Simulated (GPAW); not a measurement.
The system is AlPt3.

```
Pt Al
1.0
     3.88993    0.00000    0.00000
     0.00000    3.88993    0.00000
     0.00000    0.00000    3.88993
Pt Al
3 1
Direct
  0.50000 0.00000 0.50000
  0.50000 0.50000 0.00000
  0.00000 0.50000 0.50000
  0.00000 0.00000 0.00000
```

The cell comes from a database or a generator and needn't be the stable form of this composition.

Base run:

- Program: GPAW 26.7.0
- Functional: PBE
- Potentials or basis: GPAW PAW data sets (gpaw-data 1.2.1)
- Cutoff: 600 eV
- Basis: pw
- k mesh: 7 × 7 × 7
- Occupations: fermi-dirac, width 0.05 eV
- Spin: no spin polarisation
- Hubbard terms: Pt d U = 2 eV

Its results: band gap on the k mesh none (metal or under the smearing width); pressure 3.2 GPa.

Problem. After a change of settings the same cell gave: band gap on the k mesh none (metal or under the smearing width); pressure 0.3 GPa. Which change was it?
A. hubbard terms from Pt d U = 2 eV to Pt d U = 8 eV
B. hubbard terms from Pt d U = 2 eV to Pt d U = 5 eV
C. hubbard terms from Pt d U = 2 eV to none

Solution. B.

Caveats: U without spin polarisation on a metal has little footing; the U is typed as a test and isn't derived for this compound.

Wall times with 4 atoms in the input: PBE+U single point (7 runs), 34 to 42 s each; PBE single point, 41 s. They ran on one thread of Arm Neoverse V2. The times give a sense of scale, and aren't a controlled comparison. The hosts were shared, so the times are rough.
